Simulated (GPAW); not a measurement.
Sn:

```
Sn
1.0
     0.00000    3.23334    3.23334
     3.23334    0.00000    3.23334
     3.23334    3.23334    0.00000
Sn
2
Direct
  0.75000 0.75000 0.75000
  0.50000 0.50000 0.50000
```

This isn't the form of Sn at room conditions, which is tetragonal (white tin).

* Program: GPAW 26.7.0
* Task: relaxation of cell and atoms
* Functional: RPBE
* Dispersion: D3(BJ)
* Potentials or basis: the program's PAW data sets (release 1.2.1) made for this functional
* Cutoff: 600 eV
* Basis: pw
* k mesh: 7 × 7 × 7
* Occupations: fermi-dirac, width 0.05 eV
* Spin: no spin polarisation

At the start: pressure -3.1 GPa; volume 33.80 Å³/atom.

Question: How do energy, volume and symmetry change on relaxing?

Answer: Over 4 steps the energy falls by 23.0 meV/atom and the volume is 31.60 Å³/atom (-6.5 %); space group Fd-3m (No. 227, to 0.05 Å).

Step by step:
| step | energy change (eV) | largest force (eV/Å) | pressure (GPa) | volume (Å³) |
| --- | --- | --- | --- | --- |
| 1 | 0.0000 | 0.0000 | -3.15 | 67.61 |
| 2 | -0.0170 | 0.0000 | -2.57 | 66.65 |
| 3 | -0.0457 | 0.0000 | 0.30 | 62.82 |
| 4 | -0.0461 | 0.0000 | -0.02 | 63.20 |

Final structure:
```cif
data_structure
_symmetry_space_group_name_H-M 'P 1'
_symmetry_Int_Tables_number 1
_cell_length_a 4.4710
_cell_length_b 4.4710
_cell_length_c 4.4710
_cell_angle_alpha 60.000
_cell_angle_beta 60.000
_cell_angle_gamma 60.000
_cell_volume 63.20
loop_
_atom_site_label
_atom_site_type_symbol
_atom_site_fract_x
_atom_site_fract_y
_atom_site_fract_z
_atom_site_occupancy
Sn1 Sn 0.75000 0.75000 0.75000 1
Sn2 Sn 0.50000 0.50000 0.50000 1
```

Caveat: the real-space grid changes only in steps as the cell moves; pairwise dispersion overbinds metals, which lowers pressure and volume.

The RPBE+D3(BJ) cell relaxation behind this (2 atoms in its input) took 2.1 min on one thread of Arm Neoverse N1. The host was shared with other jobs.
